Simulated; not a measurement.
**Ti2C: pressure against volume**

Ti2C, R-3m, a = 3.084 Å, c = 14.482 Å. The structure is a Materials Project entry; whether it is the stable form wasn't checked. The program: PBE, PAW, 420 eV, Γ-centred 18×18×18 mesh on 3 atoms, Gaussian smearing 0.10 eV; no spin polarisation. Shape and atoms are relaxed at each volume; pressure is positive in compression.

```
V (Å³/atom) P (GPa)
     11.660        ?
     12.057    15.70
     12.455     9.55
     12.852     4.37
     13.250     0.03
     13.647    -3.67
     14.045    -6.74
     14.575   -10.03
```

Take V0 = 13.250 Å³/atom, count pressures from its P0 = 0.03 GPa, fit the third-order Birch–Murnaghan form to the other rows, and predict the missing pressure.

With the Eulerian strain f = ½[(V0/V)^(2/3) − 1] and y = (P − P0)/[3f(1 + 2f)^(5/2)], the form is the line y = B0 + 1.5 B0 (B0′ − 4) f. Rows (f, y): 0.03246, 137.5; 0.02106, 135.9; 0.01027, 133.9; -0.00974, 133.0; -0.01905, 130.5; -0.03078, 127.7. Means f = 0.0007033, y = 133.08; Σ(Δf)² = 0.003005, ΣΔfΔy = 0.4268; the slope is their ratio. y = 133.0 + 142.0 f GPa, so B0 = 133.0 GPa and B0′ = 4 + 2 × (142.0)/(3 × 133.0) = 4.71. At V = 11.660, f = 0.04448, y = 139.32 and P = 23.03 GPa. The run gave 22.97 GPa, so the fit is 0.06 GPa too high, within twice the rms miss on the fitted rows (0.04 GPa).

Wall-clock times with 3 atoms in the input, where recorded: PBE cell relaxation, 68 s on one thread of Intel Xeon 6975P-C (Granite Rapids); PBE fixed-volume relaxation (7 runs), 92 s to 2.4 min each on one thread of Intel Xeon Platinum 8259CL (Skylake/Cascade Lake). Each time covers all that its run computed. The hosts were shared, so the times are rough. The program was a development build.
